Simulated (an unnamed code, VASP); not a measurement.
## Two plane-wave programs on TaS2

Contents of INCAR:

```
SYSTEM = TaS2
PREC     = Accurate       ! precision mode
ENCUT    = 520            ! plane-wave cutoff, eV
EDIFF    = 1E-6           ! SCF threshold, eV
ISMEAR   = 0              ! smearing method
SIGMA    = 0.011          ! smearing width, eV
LREAL    = .FALSE.        ! projectors in reciprocal space
LASPH    = .TRUE.         ! aspherical terms in the spheres
NELM     = 80             ! most SCF steps
ALGO     = Fast           ! electronic algorithm
ISIF     = 2              ! what is computed and relaxed
LWAVE    = .FALSE.        ! write WAVECAR
LCHARG   = .FALSE.        ! write CHGCAR
GGA      = PE             ! functional
NBANDS   = 18             ! bands
```

The input KPOINTS:

```
Automatic mesh
0
G
  9 9 5
  0 0 0
```

Contents of POSCAR:

```
TaS2
1.0
    3.3500000000      0.0000000000      0.0000000000
   -1.6750000000      2.9011851027      0.0000000000
    0.0000000000      0.0000000000      5.8600000000
Ta S
1 2
Direct
    0.0000000000      0.0000000000      0.0000000000
    0.6666666667      0.3333333333      0.7500000000
    0.3333333333      0.6666666667      0.2500000000
```

Contents of input.yaml:

```yaml
crystal:
  lattice:
    - [3.35, 0.0, 0.0]
    - [-1.675, 2.9011851027, 0.0]
    - [0.0, 0.0, 5.86]
  atoms:
    - { symbol: Ta, position: [0.0, 0.0, 0.0] }
    - { symbol: S, position: [0.6666666667, 0.3333333333, 0.75] }
    - { symbol: S, position: [0.3333333333, 0.6666666667, 0.25] }
hamiltonian:
  xc: pbe
  pseudopotentials: { kind: paw }
kpoints:
  mp_grid: { grid: [9, 9, 5] }
scf:
  occupations: { method: gaussian, width: 0.011 }
output:
  forces: true
  stress: true
  eigenvalues: true
  write_density: true
  write_potential: true
  elf: true
  volumetric_format: npy
```

Alike in both runs: task single point; functional PBE; k mesh 9 × 9 × 5; occupations gaussian, width 0.011 eV; no spin polarisation.

|  | VASP | unnamed code |
| --- | --- | --- |
| version | VASP 6.6.1 | unnamed code |
| potentials or method | VASP PAW PBE potentials, release 64 (Ta_pv, S) | unnamed-code PAW |
| plane-wave cutoff (eV) | 520 | 420 |
| valence electrons in the cell | 23 | 25 |

```tsv
	VASP	unnamed code	unnamed code less VASP
gap on the k mesh at the Fermi level (eV)	none	none	-
pressure (GPa)	9.1	9.1	+0.01
largest component of the traceless stress (GPa)	3.46	3.38	-0.074
rms of the force components (eV/Å)	0.598	0.591	-0.0064
```

Atom by atom the forces differ by 0.006 eV/Å (rms over components). A gap of «none» marks a metal or a gap that the smearing closes. The two sets of potentials don't hold the same shells in valence.

Caveats: this functional lacks dispersion, which binds the layers, so the pressure and a relaxed spacing across them are unreliable; forces of over 1 eV/Å show positions far from the minimum, so gaps and moduli don't describe the material at rest. Spin-orbit coupling is left out, which matters for the levels of Ta.

Time and hardware:

- unnamed code: 1.4 s of wall time on 2 threads of an Intel Xeon Platinum 8488C (Sapphire Rapids), started by `dft run input.yaml --threads 2 --pin off --max-ram 5632MiB --backend cpu --events-out ev --progress --plain --runs-dir out`.

Each run was timed once on a shared host, so it is rough. A run may also have computed things that aren't shown. The unnamed code was a development build. These times show the scale of the cost.
